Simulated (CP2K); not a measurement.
Runs of CP2K 2026.2 on ZrN. All rows change the cell; the cell of one of them follows. The structure is trigonal, space group R-3m (No. 166). Conventional cell: a = 3.253 Å, b = 3.253 Å, c = 8.445 Å, α = 90.00°, β = 90.00°, γ = 120.00°. Around Zr (site symmetry -3m) lie 6 N at 2.35 Å. N (site symmetry -3m) has 6 Zr at 2.35 Å as nearest neighbours. 

```csv
cell,gap on the mesh (eV),pressure (GPa)
strain_c = 0.06,none,-11.5
strain_c = 0,none,(b)
strain_c = 0.04,none,(a)
strain_c = 0.02,none,-3.3
strain_c = -0.02,none,6.9
strain_c = -0.04,none,12.8
```

Alike in all rows: task single point; level PBE; potentials or basis POTENTIAL_UZH Zr GTH-PBE-q12, N GTH-PBE-q5; TZVP-MOLOPT-PBE-GTH basis; no spin polarisation; k mesh 10 × 10 × 10; smearing fermi-dirac 0.05 eV.

Estimate the missing entries.

(a) -7.7; (b) 1.5.

Caveats: the basis of atomic orbitals isn't converged, which shifts pressures, moduli and gaps.

A k mesh can miss the band edges, and the runs leave out spin-orbit coupling on Zr.

A gap of «none» marks a metal or a gap under the smearing width.

Timing: 6 timed runs behind this (PBE single point; inputs of 2 atoms) needed 2.1 to 2.4 min of wall time each (median 2.2 min), on one thread of Arm Neoverse V1. Launch command: `OMP_NUM_THREADS=1 cp2k.psmp -i zrn_scf.inp -o zrn_scf.out`. The hosts were shared, so the times are rough.
